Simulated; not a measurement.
# Ca3BiN: a tetragonal deformation path

The task here is to estimate one member of a computed series from the others.

Method: DFT LDA, scalar-relativistic, plane waves, PAW.

### The starting structure

The structure is cubic, space group Pm-3m (No. 221). Conventional cell: a = 4.888 Å, b = 4.888 Å, c = 4.888 Å, α = 90.00°, β = 90.00°, γ = 90.00°. Ca (site symmetry 4/mmm) is surrounded by 2 N at 2.44 Å. Bi (site symmetry m-3m) is surrounded by 12 Ca at 3.46 Å. N (site symmetry m-3m) has 6 Ca at 2.44 Å as nearest neighbours.

Coordinates:

```
Ca Bi N
1.0
     4.88840    0.00000    0.00000
     0.00000    4.88840    0.00000
     0.00000    0.00000    4.88840
Ca Bi N
3 1 1
Direct
  0.00000 0.50000 0.50000
  0.50000 0.00000 0.50000
  0.50000 0.50000 0.00000
  0.00000 0.00000 0.00000
  0.50000 0.50000 0.50000
```

The structure comes from the Crystallography Open Database.

The first run:

Input file input.yaml:

```yaml
crystal:
  lattice:
    - [4.8884, 0.0, 0.0]
    - [0.0, 4.8884, 0.0]
    - [0.0, 0.0, 4.8884]
  atoms:
    - { symbol: Ca, position: [0.0, 0.5, 0.5] }
    - { symbol: Ca, position: [0.5, 0.0, 0.5] }
    - { symbol: Ca, position: [0.5, 0.5, 0.0] }
    - { symbol: Bi, position: [0.0, 0.0, 0.0] }
    - { symbol: "N", position: [0.5, 0.5, 0.5] }
basis:
  ecutwfc: 420
kpoints:
  mp_grid: { grid: [4, 4, 4] }
hamiltonian:
  xc: lda
scf:
  occupations: { method: gaussian, width: 0.1 }
output:
  forces: true
  stress: true
  eigenvalues: true
```

Command:

```sh
$ dft run input.yaml --threads 1 --pin off --max-ram 1228MiB --backend cpu --events-out ev --progress --plain --runs-dir out
```

Steps of the session up to this table: Probe: one point at the start; Zero of the scan; ρ = 0.707; ρ = 1.414; ρ = 0.850; At ρ = 1.200; At ρ = 0.780.

One of the session's tables, all rows but one given; the rest of the session is left out.

Collected from the runs (energy zero: the undisturbed cell):

```
    ρ  ΔE (meV/atom)  pressure (GPa)
0.707          639.6             4.9
0.780          323.1             1.4
0.850          128.6            -1.6
1.000            0.0            -3.8
1.200              ?               ?
1.414          432.4             5.2
```

Estimate the missing values for ρ = 1.200.

Worked estimate for «ΔE (meV/atom)». A straight line through the neighbours (1.000, 0.0) and (1.414, 432.4) gives 0.0 + (432.4 − 0.0) × (1.200 − 1.000) / (1.414 − 1.000) = 208.9; a parabola fitted to 3 rows on both sides gives 64.6.

As computed: ΔE (meV/atom): 125.9; pressure (GPa): -1.3. In «ΔE (meV/atom)» the line misses by +83.0 and the parabola by -61.3.

Timing: 7 of the runs behind this (LDA single point; inputs of 5 atoms) took 2.9 to 15 s of wall time each (median 14 s), on one thread (processor not recorded). The program was a development build.
